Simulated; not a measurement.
# TiPd: a sweep of one setting

```
Ti Pd
1.0
     3.17580    0.00000    0.00000
     0.00000    3.17580    0.00000
     0.00000    0.00000    3.17580
Ti Pd
1 1
Direct
  0.50000 0.50000 0.50000
  0.00000 0.00000 0.00000
```

Atom numbers follow the list: Ti1, Pd2.

The cell is the one relaxed in the Materials Project (mp-11546), not relaxed further here; entries there can be hypothetical.

Spin polarisation is left out, and whether a magnetic state lies lower isn't shown here.

These are results of DFT, LDA, all-electron LAPW, scalar-relativistic, not measurements.

Sampling and basis: a Γ-centred 13×13×13 k mesh, Fermi–Dirac smearing of 0.05 eV, basis error target 0.5 meV/atom, no spin polarisation. One setting is then changed at a time.

| filling | energy at zero smearing less the base's (meV/atom) | P (GPa) | cutoff chosen (eV) |
| --- | --- | --- | --- |
| Fermi–Dirac 0.05 eV (base) | 0.0 | -11.04 | 272 |
| tetrahedron | 0.9 | – | 272 |
| Gaussian 0.2 eV | 0.7 | -10.99 | 272 |
| Fermi–Dirac 0.15 eV | -0.8 | -10.59 | 272 |
| Fermi–Dirac 0.28 eV | -14.9 | -9.51 | 272 |
| Methfessel–Paxton 0.2 eV | 0.5 | -11.12 | 272 |

Cost: 6 timed runs behind this (inputs of 2 atoms) took 14 to 37 s of wall time each (median 14 s), on one thread of Arm Neoverse V1 (where recorded). Some hosts were shared, so the times are rough. The program was a development build.
